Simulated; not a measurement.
The system is GaAs.

```
As Ga
1.0
     3.99359    0.00000    0.00000
    -1.99680    3.45855    0.00000
     0.00000    0.00000    6.58611
As Ga
2 2
Direct
  0.66667 0.33333 0.87402
  0.33333 0.66667 0.37402
  0.66667 0.33333 0.49998
  0.33333 0.66667 0.99998
```

Measurements of this composition are mostly on another form, of space group No. 216.

Below is the output of the program for this cell. Logs are shortened: lines on timing, memory, paths and dates and some standing lists are left out, and cuts for length are marked.

```text
Warning: RAYON_NUM_THREADS=2 ignored (pool sized by the plan → 2); use --threads N
LAPW: plane waves up to 8.514 Å⁻¹, error target 3.0e-3 eV per atom; small_component_spin mean_spin; Ga in spheres of 1.237 Å, 21 of its electrons in bands, Dirac shells []; As in spheres of 1.213 Å, 23 of its electrons in bands, Dirac shells [] (how accurate: hamiltonian.pseudopotentials.lapw.basis_error, Limitations)
Engine: dft, aarch64-unknown-linux-gnu
Pseudopotentials: kind: all_electron
Pseudopotential: As, LAPW, valence charge 23, lapw/all_electron/scalar/gaussian/As, Koelling and Harmon's equation, gaussian nucleus
Pseudopotential: Ga, LAPW, valence charge 21, lapw/all_electron/scalar/gaussian/Ga, Koelling and Harmon's equation, gaussian nucleus
Functional definition: PBE
  parameter kappa = 0.804
  parameter beta = 0.06672455060314922
  exchange = pbe_x(kappa = kappa, mu = beta*pi^2/3)
  correlation = pbe_c(beta = beta)
Crystal: 4 atoms, lattice volume = 90.968 Å³
Basis set: ecut = 276.20922890570426 eV, 965 PW (Γ), exchange–correlation at level 2
[... 34 lines left out ...]
  E_electrostatic = -453842.343290  (all electrons and nuclei)
  E_smearing   = -0.000138  (= −TS)
  E_closure    = 0.000000  (closes the sum)
  E_atoms      = -228832.406945  (free atoms, spherical and without spin; not in F)
  Σ components = -228848.703257   (vs F -228848.703257, Δ=0.00e0)
  Basis errors (estimates in eV, not in F): energy 1.3e-3 per atom: plane waves 1.2e-3 (7.1e-4 summed), levels above the bands 1.1e-85, relativity 1.5e-7, radial functions 1.4e-4, core shells 1.0e-10; eigenvalues (radial functions only) 2.3e-6; not estimated: angular momenta, meshes, grids; target (lapw.basis_error) 3.0e-3; muffin-tin radii Ga 1.237 Å, As 1.213 Å
--- Forces (eV/Å), atoms counted from 1 ---
  atom   1  As     0.00000000    -0.00000000    -0.02780773
  atom   2  As     0.00000000     0.00000000    -0.02780773
  atom   3  Ga    -0.00000000    -0.00000000     0.02778977
  atom   4  Ga    -0.00000000     0.00000000     0.02778977
  max |Σ_I F_I| component: 3.59e-5 eV/Å
--- Stress (GPa, compression-positive) ---
        3.274913      -0.000000       0.000000
       -0.000000       3.274913       0.000000
        0.000000       0.000000       1.947819
  P = ⅓ Tr σ = 2.8325 GPa (28.325 kbar)
--- Band table (eV; the first three rows and the last of 8) ---
  k-point 0: bands = ["-175.4144", "-175.4144", "-134.3577", "-134.3577", "-118.7979", "-118.7979", "-118.7804", "-118.7804", "-118.7804", "-118.7804", "-85.0947", "-85.0947", "-85.0866", "-85.0866", "-85.0866", "-85.0866", "-25.8426", "-25.8424", "-25.8338", "-25.8338", "-25.8329", "-25.8329", "-25.8210", "-25.8210", "-25.8207", "-25.8207", "-5.6014", "-5.5243", "-5.5160", "-5.5160", "-5.5027", "-5.5027", "-5.4512", "-5.4512", "-5.4399", "-5.4399", "-3.4128", "-1.6852", "2.6653", "8.1250", "8.1250", "9.1883", "9.3727", "9.3727", "9.8419", "10.0681", "12.8500", "12.8500", "13.2118", "14.7531", "14.7531", "16.6568", "17.4025"]
  k-point 1: bands = ["-175.4144", "-175.4144", "-134.3577", "-134.3577", "-118.7979", "-118.7979", "-118.7804", "-118.7804", "-118.7804", "-118.7804", "-85.0947", "-85.0947", "-85.0866", "-85.0866", "-85.0866", "-85.0866", "-25.8425", "-25.8425", "-25.8333", "-25.8333", "-25.8333", "-25.8333", "-25.8209", "-25.8209", "-25.8209", "-25.8209", "-5.5648", "-5.5648", "-5.5102", "-5.5102", "-5.5102", "-5.5102", "-5.4449", "-5.4449", "-5.4449", "-5.4449", "-2.7345", "-2.7345", "5.1079", "5.1079", "8.6618", "8.6618", "8.6618", "8.6618", "10.7955", "10.7955", "13.6650", "13.6650", "13.6650", "13.6650", "15.1545", "15.1545", "17.9120"]
  k-point 2: bands = ["-175.4144", "-175.4144", "-134.3577", "-134.3577", "-118.7979", "-118.7979", "-118.7804", "-118.7804", "-118.7804", "-118.7804", "-85.0947", "-85.0947", "-85.0866", "-85.0866", "-85.0866", "-85.0866", "-25.8422", "-25.8420", "-25.8340", "-25.8338", "-25.8332", "-25.8328", "-25.8209", "-25.8208", "-25.8203", "-25.8202", "-5.6155", "-5.5605", "-5.5126", "-5.5062", "-5.4899", "-5.4883", "-5.4569", "-5.4482", "-5.4473", "-5.4366", "-2.7914", "-1.2382", "2.8221", "5.4604", "5.8601", "7.2493", "8.3209", "8.6891", "11.0937", "11.7019", "13.4507", "13.7936", "13.8124", "15.6089", "16.1825", "16.8189", "16.8770"]
  k-point 7: bands = ["-175.4144", "-175.4144", "-134.3577", "-134.3577", "-118.7979", "-118.7979", "-118.7804", "-118.7804", "-118.7804", "-118.7804", "-85.0947", "-85.0947", "-85.0866", "-85.0866", "-85.0866", "-85.0866", "-25.8418", "-25.8418", "-25.8337", "-25.8337", "-25.8333", "-25.8333", "-25.8206", "-25.8206", "-25.8199", "-25.8199", "-5.6081", "-5.6081", "-5.4938", "-5.4938", "-5.4897", "-5.4897", "-5.4522", "-5.4522", "-5.4420", "-5.4420", "-1.3604", "-1.3604", "2.9647", "2.9647", "6.0478", "6.0478", "7.4093", "7.4093", "11.6212", "11.6212", "14.1382", "14.1382", "14.8737", "14.8737", "15.6869", "15.6869", "19.6704"]
```

Problem. What input gives this log?

Solution. Single point with PBE, no spin polarisation. The files as run (others can give the same):

input.yaml
```yaml
crystal:
  lattice:
    - [3.9935904432, 0.0, 0.0]
    - [-1.9967952216, 3.4585507761, 0.0]
    - [0.0, 0.0, 6.58610919]
  atoms:
    - { symbol: As, position: [0.6666666667, 0.3333333333, 0.8740159] }
    - { symbol: As, position: [0.3333333333, 0.6666666667, 0.3740159] }
    - { symbol: Ga, position: [0.6666666667, 0.3333333333, 0.4999841] }
    - { symbol: Ga, position: [0.3333333333, 0.6666666667, 0.9999841] }
kpoints:
  mp_grid: { grid: [4, 4, 2] }
scf:
  occupations: { method: fermi_dirac, width: 0.04 }
hamiltonian:
  xc: pbe
  pseudopotentials: { kind: all_electron, lapw: { basis_error: 0.003 } }
output:
  forces: true
  stress: true
  eigenvalues: true
```

Potentials or basis: all-electron LAPW, scalar-relativistic.
The run is started by
```sh
$ dft run input.yaml --threads 2 --pin off --max-ram 6144MiB --backend cpu --events-out ev --progress --plain --runs-dir out
```

Caveat: the k mesh is coarse (spacing up to 0.48 Å⁻¹), so the values aren't converged.

Cost: the PBE single point behind this (4 atoms in its input) took 8.7 s (wall time) on 2 threads of Arm Neoverse V2, with a peak memory of 0.34 GiB. The host was shared, so the time is rough. The program was a development build.
